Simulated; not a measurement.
**ZnO: a vibration from a frozen displacement**

All numbers below come from an electronic-structure code, DFT PBEsol, scalar-relativistic, plane waves, PAW. The runs took a 420 eV cutoff, a Γ-centred 6×6×8 mesh and Gaussian smearing (0.05 eV). No spin polarisation. Energies are free energies at this smearing, counted from the undisturbed cell; pressure is positive in compression.

Zero of the scan (relaxed at this level; this form isn't the usual structure):

```
Zn O
1.0
     5.51349    0.00000    0.00000
     0.00000    5.51349    0.00000
     0.00000    0.00000    3.24250
Zn O
4 4
Direct
  0.18208 0.18208 0.50000
  0.81792 0.81792 0.50000
  0.68208 0.31792 0.00000
  0.31792 0.68208 0.00000
  0.81797 0.18203 0.50000
  0.18203 0.81797 0.50000
  0.68203 0.68203 0.00000
  0.31797 0.31797 0.00000
```

Atom 1 (Zn) is moved by x along the Cartesian unit vector (0.707, -0.707, 0.000); the cell and all other atoms stay fixed. The cell's volume is 98.57 Å³; the moved atoms weigh 65.380 u together and the others 260.136 u. Some rows repeat others by symmetry and weren't run.

```
  x (Å)  ΔE (meV/cell) total force on the moved atoms along the move (eV/Å) pressure (GPa)
-0.4500         717.58                                                3.4676          2.2443
-0.3750         484.32                                                2.7614          1.5212
-0.3000         301.95                                                2.1116          0.9465
-0.2250         166.10                                                1.5206          0.5136
-0.1500          72.57                                                0.9813          0.2133
-0.0750          17.95                                                0.4804          0.0370
 0.0000           0.00                                                0.0000         -0.0213
 0.0750          17.95                                               -0.4804          0.0370
 0.1500          72.57                                               -0.9813          0.2133
 0.2250         166.10                                               -1.5206          0.5136
 0.3000         301.95                                               -2.1116          0.9465
 0.3750         484.32                                               -2.7614          1.5212
 0.4500         717.58                                               -3.4676          2.2443
```

Task: What frequency belongs to this motion?

Result: The force constant is k = −dF/dx = 6.405 eV/Å², from the parabola through x = -0.0750, 0 and 0.0750. In every cell the moved atoms swing against the rest, so the mass is μ = m₁m₂/(m₁ + m₂) = 52.248 u, and ν̃ = 521.5 cm⁻¹ × √(|k|/μ) = 183 cm⁻¹. The pattern needn't be a normal mode: ν̃² is then a weighted mean of the squared nonzero frequencies at the zone centre of this cell, taken without macroscopic field, so it lies between the lowest and the highest of them.

Task: How far does the harmonic law reach?

Result: At x = -0.450 Å, kx²/2 = 648.55 meV against the computed 717.58 meV (+10.6 %): the well stiffens in this direction at large amplitude.

Task: The pressure changes with x². What does that say about the frequency under compression?

Result: With E = k(V)x²/2, k ∝ V^(−2γ) and x scaling with the cell as V^(1/3), P − P0 = −∂E/∂V = (2γ − 2/3) ΔE/V. At x = 0.1500 Å, V(P − P0) = 98.57 × 0.23468 / 160.2 eV = 144.38 meV and ΔE = 72.57 meV, so γ = 1/3 + V(P − P0)/(2ΔE) = 1.33. This is the Grüneisen parameter of the motion under uniform scaling of the cell: shrinking the cell evenly by 1 % in volume raises the frequency by about 1.33 %.

Cost: 7 runs of about 5.4 core-minutes in all, on Intel Xeon Processor @ 2.70GHz (shared hosts).